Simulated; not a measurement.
Quadrupolar parameters in Ba3Sn5

The cell is a computed structure from the Materials Project (it need not be an observed phase), taken as it stands.

Space group Cmcm (No. 63); a = 11.1587, b = 9.1509, c = 11.2560 Å.

```
site  Wyckoff  site symmetry       x       y       z
 Ba1       8e            2..  0.7068  0.0000  0.5000
 Ba5       4c            m2m  0.5000  0.3506  0.7500
 Sn7       8f            m..  0.5000  0.3025  0.4378
Sn11       8g            ..m  0.3092  0.7139  0.7500
Sn13       4c            m2m  0.5000  0.0535  0.2500
```

One atom of each set is listed; the run and its k-mesh use a cell of 16 atoms with edges of 7.22, 7.22, 11.26 Å.

All values are calculated (DFT, r2SCAN, plane waves and PAW, scalar-relativistic, 500 eV cutoff, Γ-centred 5×5×3 k-points, Fermi–Dirac smearing 0.05 eV), not measured.

C_Q = eQV_zz/h, which is 24.18 MHz for Q = 1 b and V_zz = 10²¹ V/m²; η = (V_xx − V_yy)/V_zz.

¹³⁵Ba: I = 3/2, Q = 153.0 mb. Quadrupole moments are those of Pyykkö's year-2017 table.

**Question.** Give the quadrupolar parameters of the distinct sites.

**Answer.** 

| site | atoms | first shell | V_zz (10²¹ V/m²) | η | C_Q (MHz) |
| --- | --- | --- | --- | --- | --- |
| Ba1 | 4 | 10 Sn at 3.61–3.85 Å | 1.92 | 0.36 | 7.11 |
| Ba5 | 2 | 9 Sn at 3.54–3.95 Å | 2.13 | 0.21 | 7.87 |
| Sn7 | 4 | 3 Sn at 3.00–3.11 Å | -11.53 | 0.68 | – |
| Sn11 | 4 | 3 Sn at 3.00–3.01 Å | -4.70 | 0.08 | – |
| Sn13 | 2 | 4 Sn at 3.01–3.11 Å | -6.20 | 0.14 | – |

Sn has no stable isotope with a ground-state quadrupole moment in the table, so no C_Q is given.

With no gap above 0.1 eV, as in a metal, the gradients can converge slowly in k. Without spin–orbit coupling (the program notes it for Ba and Sn) the gradients can shift by some per cent, and by up to a factor of two, as the program warns. With these PAW files V_zz is typically within 2 to 3 % of all-electron values, but misses above 10 % occur on Sn.

Cost: the run behind this (16 atoms in its input) took 3.6 min of wall time on one thread of Arm Neoverse V2, with a peak memory of 2.5 GiB. Launch command: `dft run input.yaml --threads 1 --pin off --max-ram 3072MiB --backend cpu --events-out ev --progress --plain --runs-dir out`. The host was shared, and the program was a development build.
